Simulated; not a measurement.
Wanted: the native input for a run.

```yaml
Task: single point
Functional: LDA
Potentials_or_basis: built-in PAW
Cutoff: "420 eV (not typed: the program's choice for these potentials)"
k_mesh: 12 × 12 × 7
Occupations: gaussian, width 0.05 eV
Spin: collinear spin, ferromagnetic start
Starting_moments: "[0.6, 1.0] μB"
```

The system is CuNi.

```
Cu Ni
1.0
     2.47156    0.00000    0.00000
    -1.23578    2.14044    0.00000
     0.00000    0.00000    4.09997
Cu Ni
1 1
Cartesian
  0.0000 0.0000 2.0500
  1.2358 0.7135 0.0000
```

The cell comes from a database or a generator and needn't be the stable form of this composition.

The input as run:

input.yaml

```yaml
crystal:
  lattice:
    - [2.4715642062, 0.0, 0.0]
    - [-1.2357821031, 2.1404373897, 0.0]
    - [0.0, 0.0, 4.0999737]
  atoms:
    - { symbol: Cu, position: [0.0, 0.0, 0.5], spin: 0.6 }
    - { symbol: Ni, position: [0.6666666667, 0.3333333333, 0.0], spin: 1.0 }
hamiltonian:
  xc: lda
  pseudopotentials: { kind: paw }
magnetization:
  spin_polarized: true
kpoints:
  mp_grid: { grid: [12, 12, 7] }
scf:
  occupations: { method: gaussian, width: 0.05 }
output:
  forces: true
  stress: true
  eigenvalues: true
```

Potentials or basis: built-in PAW.

Command:

```bash
$ dft run input.yaml --threads 2 --pin off --max-ram 5632MiB --backend cpu --events-out ev --progress --plain --runs-dir out
```

Results of the run:

```json
{
 "Pressure": "-8.5 GPa",
 "Band gap on the k mesh": "none (metal or under the smearing width)",
 "Net moment": "0.00 μB per cell",
 "Absolute moment": "0.00 μB per cell"
}
```

Caveat: the PAW data sets come from PBE, with cores solved anew for the run's functional, which leaves a small shift of forces and pressure; the starting moments weren't kept.

Run time: 6.9 s on 2 threads of Arm Neoverse V2, on a shared host, peak memory 0.35 GiB.
